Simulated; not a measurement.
NiS under changes of volume

One of the cells (13.562 Å³/atom); the others are scaled copies at fixed shape and fractional positions:

```
Ni S
1.0
     3.42500    0.00000    0.00000
    -1.71250    2.96614    0.00000
     0.00000    0.00000    5.34000
Ni S
2 2
Direct
  0.00000 0.00000 0.50000
  0.00000 0.00000 0.00000
  0.66667 0.33333 0.75000
  0.33333 0.66667 0.25000
```

- Program: an electronic-structure code
- Functional: PBE
- Potentials or basis: SPMS NC
- Cutoff: 925 eV (not typed: the program's choice for these potentials)
- k mesh: 9 × 9 × 5
- Occupations: fermi-dirac, width 0.05 eV
- Spin: collinear spin, ferromagnetic start
- Starting moments: [1.0, 1.0, 0.0, 0.0] μB

```csv
volume (Å³/atom),energy over the lowest point (meV/atom),pressure (GPa)
12.749,13.23,7.3
13.020,3.90,3.9
13.291,0.00,0.8
13.562,0.94,-1.9
13.834,?,?
14.105,15.29,-6.4
14.376,27.81,-8.3
```

Question: What does the run at 13.834 Å³/atom give?

Answer: Energy over the lowest point 6.19 meV/atom; pressure -4.3 GPa.

Worked out: A Birch-Murnaghan fit of order 3 (a polynomial in V^(-2/3)) to the other rows has its minimum at 13.37 Å³/atom with B0 = V·E''(V) = 136 GPa and B' = 4.7 at fixed shape and positions, which overstates the stiffness. It gives 6.20 meV/atom at 13.834 Å³/atom, against the run's 6.19, and -dE/dV = -4.3 GPa, against -4.3.

Energies are extrapolated to zero smearing.

Caveats: the starting moments weren't kept.

Timing: 7 timed runs behind this (PBE single point; inputs of 4 atoms) took 11 to 17 s of wall time each (median 12 s), on 2 threads of Arm Neoverse V2. Launch command: `dft run input.yaml --threads 2 --pin off --max-ram 5120MiB --backend cpu --events-out ev --progress --plain --runs-dir out`. The hosts were shared, so the times are rough. The program was a development build.
